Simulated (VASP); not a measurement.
# Ti2O (P-3m1) in VASP: density of states with PBE

Aim: the density of states of Ti2O with PBE.

Program: VASP 6.6.1. These are calculated values, not measurements. Logs are shortened: lines on timing, memory, paths and dates and some standing lists are left out, and cuts for length are marked.

### 1 The crystal as given

It takes space group P-3m1 (No. 164, trigonal). The conventional cell has a = 2.919 Å, b = 2.919 Å, c = 4.713 Å, α = 90.00°, β = 90.00°, γ = 120.00°. Ti (site symmetry 3m) has 3 O at 2.14 Å as nearest neighbours. Around O (site symmetry -3m) lie 6 Ti at 2.14 Å.

### 2 Density of states, PBE

POSCAR reads:

```
Ti2O
1.0
    2.9194000000      0.0000000000      0.0000000000
   -1.4597000000      2.5282700000      0.0000000000
    0.0000000000      0.0000000000      4.7130000000
Ti O
2 1
Direct
    0.6666666667      0.3333333333      0.2787400000
    0.3333333333      0.6666666667      0.7212600000
    0.0000000000      0.0000000000      0.0000000000
```

INCAR.step1 reads:

```
SYSTEM = Ti2O
  PREC = Accurate
  ENCUT = 520
  EDIFF = 1E-6
  ISMEAR = -1
  SIGMA = 0.1
  LREAL = .FALSE.
  LASPH = .TRUE.
  NELM = 80
  ALGO = Normal
  ISIF = 2
  LWAVE = .FALSE.
  LCHARG = .TRUE.
  LMAXMIX = 4
  GGA = PE
  NBANDS = 22
```

KPOINTS.step1 reads:

```
Automatic mesh
0
G
  9 9 5
  0 0 0
```

INCAR.step2 reads:

```
SYSTEM = Ti2O
  PREC = Accurate
  ENCUT = 520
  EDIFF = 1E-6
  ISMEAR = -5
  SIGMA = 0.1
  LREAL = .FALSE.
  LASPH = .TRUE.
  NELM = 80
  ALGO = Normal
  ISIF = 2
  LWAVE = .FALSE.
  LCHARG = .FALSE.
  LMAXMIX = 4
  GGA = PE
  LORBIT = 11
  NEDOS = 1001
  ICHARG = 11
```

KPOINTS.step2 reads:

```
Automatic mesh
0
G
  14 14 8
  0 0 0
```

Potentials or basis: VASP PAW PBE potentials, release 64 (Ti_sv, O).

Started as:

```bash
$ cat potpaw_PBE.64/Ti_sv/POTCAR potpaw_PBE.64/O/POTCAR > POTCAR
$ cp INCAR.step1 INCAR
$ cp KPOINTS.step1 KPOINTS
$ mpirun -np 1 vasp_std > vasp.out
$ cp INCAR.step2 INCAR
$ cp KPOINTS.step2 KPOINTS
$ mpirun -np 1 vasp_std > vasp.out
```

OUTCAR:

```text
SYSTEM = Ti2O
   PREC = Accurate
   ENCUT = 520
   EDIFF = 1E-6
   ISMEAR = -5
   LREAL = .FALSE.
   LASPH = .TRUE.
   NELM = 80
   ISIF = 2
   GGA = PE
   LORBIT = 11
   ICHARG = 11

 ion  position               nearest neighbor table
   1  0.667  0.333  0.279-   3 2.14   3 2.14   3 2.14   2 2.68   2 2.68   2 2.68
   2  0.333  0.667  0.721-   3 2.14   3 2.14   3 2.14   1 2.68   1 2.68   1 2.68
   3  0.000  0.000  0.000-   2 2.14   1 2.14   2 2.14   1 2.14   1 2.14   2 2.14

  LATTYP: Found a hexagonal cell.
 ALAT       =     2.9194000000
 C/A-ratio  =     1.6143728163

  Lattice vectors:

 A1 = (   2.9194000000,   0.0000000000,   0.0000000000)
 A2 = (  -1.4597000000,   2.5282700000,   0.0000000000)
 A3 = (   0.0000000000,   0.0000000000,   4.7130000000)

Analysis of symmetry for initial positions (statically):
=====================================================================
 Subroutine PRICEL returns:
 Original cell was already a primitive cell.

 Routine SETGRP: Setting up the symmetry group for a
 hexagonal supercell.

 Subroutine GETGRP returns: Found 12 space group operations
 (whereof 12 operations were pure point group operations)
 out of a pool of 24 trial point group operations.

The static configuration has the point symmetry D_3d.

Analysis of symmetry for dynamics (positions and initial velocities):
=====================================================================
 Subroutine PRICEL returns:
 Original cell was already a primitive cell.

 Routine SETGRP: Setting up the symmetry group for a
 hexagonal supercell.

 Subroutine GETGRP returns: Found 12 space group operations
 (whereof 12 operations were pure point group operations)
 out of a pool of 24 trial point group operations.

The dynamic configuration has the point symmetry D_3d.

 Subroutine INISYM returns: Found 12 space group operations
 (whereof 12 operations are pure point group operations),
 and found     1 'primitive' translations

----------------------------------------------------------------------------------------

                                     Primitive cell

  volume of cell :      34.7868

  direct lattice vectors                    reciprocal lattice vectors
     2.919400000  0.000000000  0.000000000     0.342536138  0.197763688  0.000000000
    -1.459700000  2.528270000  0.000000000     0.000000000  0.395527376  0.000000000
     0.000000000  0.000000000  4.713000000     0.000000000  0.000000000  0.212179079

  length of vectors
     2.919400000  2.919396048  4.713000000     0.395526841  0.395527376  0.212179079

  position of ions in fractional coordinates (direct lattice)
     0.666666667  0.333333333  0.278740000
     0.333333333  0.666666667  0.721260000
     0.000000000  0.000000000  0.000000000

  ion indices of the primitive-cell ions
   primitive index   ion index
                 1           1
                 2           2
                 3           3

----------------------------------------------------------------------------------------

 KPOINTS: Automatic mesh

Automatic generation of k-mesh.
 Grid dimensions read from file:
 generate k-points for:   14   14    8

 Generating k-lattice:

  Cartesian coordinates                     Fractional coordinates (reciprocal lattice)
     0.024466867  0.014125978  0.000000000     0.071428571  0.000000000  0.000000000
     0.000000000  0.028251955  0.000000000     0.000000000  0.071428571  0.000000000
     0.000000000  0.000000000  0.026522385     0.000000000  0.000000000  0.125000000

  Length of vectors
     0.028251917  0.028251955  0.026522385

  Shift w.r.t. Gamma in fractional coordinates (k-lattice)
     0.000000000  0.000000000  0.000000000

 TETIRR: Found   2296 inequivalent tetrahedra from     9408

 Subroutine IBZKPT returns following result:
 ===========================================

 Found    168 irreducible k-points:

 Following reciprocal coordinates:
            Coordinates               Weight
  0.000000  0.000000  0.000000      1.000000
  0.071429  0.000000  0.000000      6.000000
  0.142857  0.000000  0.000000      6.000000
  0.214286  0.000000  0.000000      6.000000
  0.285714  0.000000  0.000000      6.000000
  0.357143  0.000000  0.000000      6.000000
[... 16 lines left out ...]
  0.285714  0.285714  0.000000      6.000000
  0.357143  0.285714  0.000000      6.000000
 [... further k-points ...]
   k-points           NKPTS =    168   k-points in BZ     NKDIM =    168   number of bands    NBANDS=     19
   number of dos      NEDOS =   1001   number of ions     NIONS =      3
   total plane-waves  NPLWV =  20736
   dimension x,y,z NGX =    24 NGY =   24 NGZ =   36
   dimension x,y,z NGXF=    48 NGYF=   48 NGZF=   72
   ions per type =               2   1
   NGX,Y,Z   is equivalent  to a cutoff of  13.67, 13.67, 12.70 a.u.
   NGXF,Y,Z  is equivalent  to a cutoff of  27.33, 27.33, 25.40 a.u.
 SYSTEM =  Ti2O
   PREC   = accura    normal or accurate (medium, high low for compatibility)
   ISTART =      0    job   : 0-new  1-cont  2-samecut
   ICHARG =     11    charge: 1-file 2-atom 10-const
   ISPIN  =      1    spin polarized calculation?
   LNONCOLLINEAR =      F non collinear calculations
   LSORBIT =      F    spin-orbit coupling
   LASPH  =      T    aspherical Exc in radial PAW
   ENCUT  =  520.0 eV  38.22 Ry    6.18 a.u.   5.43  5.43  8.76*2*pi/ulx,y,z
   NELM   =     80;   NELMIN=  2; NELMDL=  0     # of ELM steps
   EDIFF  = 0.1E-05   stopping-criterion for ELM
   LREAL  =      F    real-space projection
   EDIFFG = 0.1E-04   stopping-criterion for IOM
   NSW    =      0    number of steps for IOM
   IBRION =     -1    ionic relax: 0-MD 1-quasi-New 2-CG
   NFREE  =      0    steps in history (QN), initial steepest desc. (CG)
   ISIF   =      2    stress and relaxation
   ISYM   =      2    0-nonsym 1-usesym 2-fastsym
   POTIM  = 0.5000    time-step for ionic-motion
   TEBEG  =    0.0;   TEEND  =   0.0 temperature during run
   PSTRESS=    0.0 pullay stress
   NELECT =      30.0000    total number of electrons
   NUPDOWN=      -1.0000    fix difference up-down
   EMIN   =  10.00;   EMAX   =-10.00  energy-range for DOS
   EFERMI =   0.00;   METHOD = LEGACY
   ISMEAR =    -5;   SIGMA  =   0.10  broadening in eV -4-tet -1-fermi 0-gaus
   EFERMI_NEDOS =   21; number of points for ismear=-14 and -15
   IALGO  =     38    algorithm
   IMIX   =      4    mixing-type and parameters
     AMIX     =   0.40;   BMIX     =  1.00
     AMIX_MAG =   1.60;   BMIX_MAG =  1.00
  volume/ion in A,a.u.               =      11.60        78.25
  Fermi-wavevector in a.u.,A,eV,Ry     =   1.558274  2.944710 33.037898  2.428217
  Thomas-Fermi vector in A             =   2.661802
   LORBIT       =     11    0 simple, 1 ext, 2 COOP (PROOUT), +10 PAW based schemes
   GGA     = PE    functional components
   LHFCALC =     F    Hartree Fock is set to
   AEXX    =    0.0000 exact exchange contribution
   IVDW    =     0    specifies the selected vdW correction
   LEPSILON=     F    determine dielectric tensor
   LRPA    =     F    only Hartree local field effects (RPA)
 non-spin polarized calculation
 Fermi weights with tetrahedron method with Bloechl corrections
  energy-cutoff  :      520.00
  volume of cell :       34.79
 maximum number of plane-waves:       966
 NGX is ok and might be reduce to    24

 number of electron      29.9999989 magnetization

 Free energy of the ion-electron system (eV)
  ---------------------------------------------------
  ext. energy  EPLUGINS =         0.00000000
  ---------------------------------------------------
  free energy    TOTEN  =       -25.92472156 eV

  energy without entropy =      -25.92472156  energy(sigma->0) =      -25.92472156

 E-fermi :  10.4992     XC(G=0): -12.5197

 val. band max:       10.4963083893   @ k =   0.0714   0.0000   0.3750
 cond. band min:      10.4108524792   @ k =   0.2857   0.0714   0.3750
 fundamental gap:     -0.0854559102
 Fermi energy:        10.4991635517

 k-point     1 :       0.0000    0.0000    0.0000
  band No.  band energies     occupation
      1     -46.7228      2.00000
      2     -46.5421      2.00000
      3     -23.4496      2.00000
      4     -22.6755      2.00000
      5     -22.6755      2.00000
      6     -22.5634      2.00000
[... 11 lines left out ...]
     18      11.3785      0.00000
     19      11.3799      0.00000

 k-point     2 :       0.0714    0.0000    0.0000
  band No.  band energies     occupation
      1     -46.7167      2.00000
      2     -46.5401      2.00000
      3     -23.4338      2.00000
      4     -22.7124      2.00000
      5     -22.6853      2.00000
      6     -22.5811      2.00000
[... 11 lines left out ...]
     18      11.3608      0.00000
     19      11.3642      0.00000

 k-point     3 :       0.1429    0.0000    0.0000
  band No.  band energies     occupation
      1     -46.6995      2.00000
      2     -46.5346      2.00000
      3     -23.3884      2.00000
      4     -22.8028      2.00000
      5     -22.7115      2.00000
      6     -22.6635      2.00000
[... 11 lines left out ...]
     18      11.5193      0.00000
     19      11.8269      0.00000

 k-point     4 :       0.2143    0.0000    0.0000
  band No.  band energies     occupation
      1     -46.6736      2.00000
      2     -46.5276      2.00000
      3     -23.3202      2.00000
      4     -22.9249      2.00000
      5     -22.7739      2.00000
      6     -22.7476      2.00000
[... 407 lines left out ...]
     18      12.5574      0.00000
     19      12.9519      0.00000

 k-point    23 :       0.2857    0.2857    0.0000
  band No.  band energies     occupation
      1     -46.5594      2.00000
      2     -46.5264      2.00000
      3     -23.2016      2.00000
      4     -23.0803      2.00000
      5     -23.0560      2.00000
      6     -22.8157      2.00000
[... 11 lines left out ...]
     18      12.4927      0.00000
     19      12.8000      0.00000

 k-point    24 :       0.3571    0.2857    0.0000
  band No.  band energies     occupation
      1     -46.5476      2.00000
      2     -46.5331      2.00000
      3     -23.2033      2.00000
      4     -23.0770      2.00000
      5     -23.0536      2.00000
      6     -22.8406      2.00000
[... 11 lines left out ...]
     18      12.5075      0.00000
     19      12.8779      0.00000

 [... further k-points ...]

------------------------ aborting loop because EDIFF is reached ----------------------------------------

  FORCE on cell =-STRESS in cart. coord.  units (eV):
  Direction    XX          YY          ZZ          XY          YZ          ZX
  --------------------------------------------------------------------------------------
  -------------------------------------------------------------------------------------
  Total        2.1280698      2.1280621      3.4693960      0.0000000      0.0000000      0.0000000
  in kB       98.0126094     98.0122556    159.7901341      0.0000000      0.0000000      0.0000000
  external PRESSURE =     118.6049997 kB  Pullay stress =       0.0000000 kB

 VOLUME and BASIS-vectors are now :
 -----------------------------------------------------------------------------
  energy-cutoff  :      520.00
  volume of cell :       34.79
      direct lattice vectors                 reciprocal lattice vectors
     2.919400000  0.000000000  0.000000000     0.342536138  0.197763688  0.000000000
    -1.459700000  2.528270000  0.000000000     0.000000000  0.395527376  0.000000000
     0.000000000  0.000000000  4.713000000     0.000000000  0.000000000  0.212179079

 POSITION                                       TOTAL-FORCE (eV/Angst)
 -----------------------------------------------------------------------------------
      1.45970      0.84276      1.31370         0.000000      0.000000     -1.003428
     -0.00000      1.68551      3.39930         0.000000     -0.000000      1.003428
      0.00000      0.00000      0.00000        -0.000000      0.000000      0.000000
 -----------------------------------------------------------------------------------
    total drift:                               -0.000000      0.000000      0.000000

  FREE ENERGIE OF THE ION-ELECTRON SYSTEM (eV)
  ---------------------------------------------------
  free  energy   TOTEN  =       -25.9247215649 eV

  energy  without entropy=      -25.9247215649  energy(sigma->0) =      -25.92472156

 total charge

# of ion       s       p       d       tot
------------------------------------------
    1        2.221   6.187   1.948  10.356
    2        2.221   6.187   1.948  10.356
    3        1.558   3.503   0.000   5.062
--------------------------------------------------
tot          6.000  15.878   3.897  25.774
```

Run time: 39 s. Hardware: 1 thread of Intel Xeon 6975P-C (Granite Rapids), shared host; peak memory 0.22 GiB.

Results:

| Property | Result |
| --- | --- |
| Valence electrons inside the program's atomic spheres | Ti 10.36; O 5.06 |

Levels at points of the mesh, in eV from the Fermi level:
```
           k point  band 12  band 13  band 14  band 15  band 16  band 17  band 18  band 19
(0.00, 0.00, 0.00)    -5.80    -3.80    -0.50     0.32     0.39     0.39     0.88     0.88
(0.50, 0.00, 0.00)    -6.33    -2.88    -1.45    -0.54     1.19     1.62     2.95     3.02
(0.00, 0.00, 0.50)    -5.90    -2.08    -1.67     0.04     0.04     1.36     1.91     1.91
(0.50, 0.00, 0.50)    -6.23    -1.67    -1.48    -0.70    -0.47     0.76     2.89     3.01
```

States per cell in windows of 0.5 eV (zero at the Fermi level; states under -8 eV left out):
```csv
from (eV),total,Ti1_d,Ti2_d,O3_p,Ti1_p,Ti2_p,Ti1_s
-8.0,1.20,0.05,0.05,0.59,0.02,0.02,0.04
-7.5,1.71,0.09,0.09,0.92,0.03,0.03,0.03
-7.0,1.21,0.08,0.08,0.69,0.02,0.02,0.01
-6.5,1.28,0.08,0.08,0.79,0.01,0.01,0.00
-6.0,0.25,0.02,0.02,0.16,0.00,0.00,0.00
-5.5,0.00,0.00,0.00,0.00,0.00,0.00,0.00
-5.0,0.00,0.00,0.00,0.00,0.00,0.00,0.00
-4.5,0.00,0.00,0.00,0.00,0.00,0.00,0.00
-4.0,0.01,0.00,0.00,0.00,0.00,0.00,0.00
-3.5,0.07,0.00,0.00,0.00,0.00,0.00,0.01
-3.0,0.37,0.06,0.06,0.01,0.01,0.01,0.02
-2.5,1.08,0.23,0.23,0.04,0.04,0.04,0.04
-2.0,1.34,0.36,0.36,0.04,0.04,0.04,0.02
-1.5,1.38,0.40,0.40,0.03,0.05,0.05,0.01
-1.0,1.47,0.44,0.44,0.06,0.04,0.04,0.02
-0.5,0.33,0.12,0.12,0.01,0.00,0.00,0.00
0.0,0.66,0.26,0.26,0.02,0.00,0.00,0.00
0.5,1.35,0.54,0.54,0.04,0.00,0.00,0.00
1.0,2.34,0.94,0.94,0.12,0.01,0.01,0.01
1.5,1.59,0.65,0.65,0.07,0.00,0.00,0.00
2.0,1.18,0.50,0.50,0.04,0.00,0.00,0.00
2.5,0.90,0.40,0.40,0.03,0.00,0.00,0.00
3.0,0.01,0.01,0.01,0.00,0.00,0.00,0.00
3.5,0.00,0.00,0.00,0.00,0.00,0.00,0.00
4.0,0.00,0.00,0.00,0.00,0.00,0.00,0.00
4.5,0.00,0.00,0.00,0.00,0.00,0.00,0.00
5.0,0.00,0.00,0.00,0.00,0.00,0.00,0.00
5.5,0.00,0.00,0.00,0.00,0.00,0.00,0.00
```

Caveat: semilocal functionals often make such compounds metallic where correlation or magnetic order opens a gap, which also shifts bond lengths; tetrahedron occupations give inexact forces and stress in metals.
